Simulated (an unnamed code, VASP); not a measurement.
This is a calculation of Ta2H for the unnamed code.

The input input.yaml:

```yaml
crystal:
  lattice:
    - [1.6853731072, -2.3230581208, 0.0]
    - [1.6853731072, 2.3230581208, 0.0]
    - [0.0, 0.0, 4.6614284718]
  atoms:
    - { symbol: Ta, position: [0.5, 0.0, 0.73543023] }
    - { symbol: Ta, position: [0.0, 0.5, 0.26456977] }
    - { symbol: H, position: [0.0, 0.0, 0.0] }
hamiltonian:
  xc: pbe
  pseudopotentials: { kind: paw }
kpoints:
  mp_grid: { grid: [10, 10, 6] }
scf:
  occupations: { method: fermi_dirac, width: 0.05 }
output:
  forces: true
  stress: true
  eigenvalues: true
```

Potentials or basis: unnamed-code PAW.

Run with:

```console
$ dft run input.yaml --threads 2 --pin off --max-ram 5120MiB --backend cpu --events-out ev --progress --plain --runs-dir out
```

Question: Translate it to VASP 6.6.1. Potentials there: VASP PAW PBE potentials, release 64 (Ta_pv, H).

Answer: As run (the cutoff follows the program's own potentials):

The input INCAR:

```
PREC     = Accurate       # precision mode
ENCUT    = 520            # plane-wave cutoff, eV
EDIFF    = 1E-7           # SCF threshold, eV
ISMEAR   = -1             # smearing method
SIGMA    = 0.05           # smearing width, eV
LREAL    = F              # projectors in reciprocal space
LASPH    = T              # aspherical terms in the spheres
NELM     = 80             # most SCF steps
ALGO     = Normal         # electronic algorithm
ISIF     = 2              # what is computed and relaxed
LWAVE    = F              # write WAVECAR
LCHARG   = F              # write CHGCAR
GGA      = PE             # functional
NBANDS   = 18             # bands
```

File KPOINTS:

```
regular mesh
0
Gamma
  10 10 6
```

POSCAR

```
Ta2H
1.0
    1.6853731072     -2.3230581208      0.0000000000
    1.6853731072      2.3230581208      0.0000000000
    0.0000000000      0.0000000000      4.6614284718
Ta H
2 1
Direct
    0.5000000000      0.0000000000      0.7354302300
    0.0000000000      0.5000000000      0.2645697700
    0.0000000000      0.0000000000      0.0000000000
```

Potentials or basis: VASP PAW PBE potentials, release 64 (Ta_pv, H).

Command:

```bash
$ cat potpaw_PBE.64/Ta_pv/POTCAR potpaw_PBE.64/H/POTCAR > POTCAR
$ mpirun -np 1 vasp_std > vasp.out
```

Both were run:

|  | VASP | unnamed code | unnamed code less VASP |
| --- | --- | --- | --- |
| gap on the k mesh at the Fermi level (eV) | none | none | - |
| pressure (GPa) | 17.2 | 17.0 | -0.24 |
| largest component of the traceless stress (GPa) | 2.58 | 2.55 | -0.034 |
| rms of the force components (eV/Å) | 0.045 | 0.053 | +0.0078 |

Atom by atom the forces differ by 0.008 eV/Å (rms over components). A gap of «none» marks a metal or a gap that the smearing closes. The two sets of potentials don't hold the same shells in valence.

Spin-orbit coupling is left out, which matters for the levels of Ta.

How long it took:

|  | unnamed code | VASP |
| --- | --- | --- |
| wall time | 3 s | not given |
| run on | 2 threads | 1 core |
| processor | Intel Xeon at 2.7 GHz | Intel Xeon Platinum 8488C (Sapphire Rapids) |
| launch command | `dft run input.yaml --threads 2 --pin off --max-ram 5120MiB --backend cpu --events-out ev --progress --plain --runs-dir out` | `mpirun -np 1 vasp_std > vasp.out` |

Each time is that of a single run on a host shared with other jobs, which can slow it. A run may also have computed things that aren't shown. The unnamed code was a development build.
